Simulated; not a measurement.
Method: DFT r2SCAN, scalar-relativistic, plane waves, PAW. Settings: cutoff 500 eV, Γ-centred meshes no coarser than 0.19 Å⁻¹ for metals and 0.3 Å⁻¹ for insulators (2π included), Gaussian smearing.

These are static lattice energies at zero pressure. Larger cells and other orderings weren't all tried, so the list isn't exhaustive. No run is spin-polarised.

(1) Which of these relaxed structures of KCl is the lowest in energy?
A.

Space group Fm-3m (No. 225). a = 6.293 Å, b = 6.293 Å, c = 6.293 Å, α = 90.00°, β = 90.00°, γ = 90.00°
| atom | site | symmetry | x | y | z |
| --- | --- | --- | --- | --- | --- |
| K | 4a | m-3m | 0.0000 | 0.0000 | 0.0000 |
| Cl | 4b | m-3m | 0.5000 | 0.0000 | 0.0000 |

B.

Space group P6/mmm (No. 191). a = 7.284 Å, b = 7.284 Å, c = 4.436 Å, α = 90.00°, β = 90.00°, γ = 120.00°
```tsv
atom	site	symmetry	x	y	z
K	3f	mmm	0.5000	0.0000	0.0000
Cl	1a	6/mmm	0.0000	0.0000	0.0000
Cl	2d	-6m2	0.3333	0.6667	0.5000
```

C.

Space group Pm-3m (No. 221). a = 3.771 Å, b = 3.771 Å, c = 3.771 Å, α = 90.00°, β = 90.00°, γ = 90.00°
| atom | site | symmetry | x | y | z |
| --- | --- | --- | --- | --- | --- |
| K | 1a | m-3m | 0.0000 | 0.0000 | 0.0000 |
| Cl | 1b | m-3m | 0.5000 | 0.5000 | 0.5000 |

## Answers

(1) A. The Fm-3m (No. 225) one; the nearest of the others lies 49 meV/atom higher.

Cost: 7 of the runs behind this (r2SCAN cell relaxation; inputs of 2 to 6 atoms) took 6.9 s to 3.1 min of wall time each (median 14 s), on one thread of Arm Neoverse V1 or Intel Xeon Platinum 8488C (Sapphire Rapids), where recorded. Some hosts were shared, so the times are rough. The program was a development build.
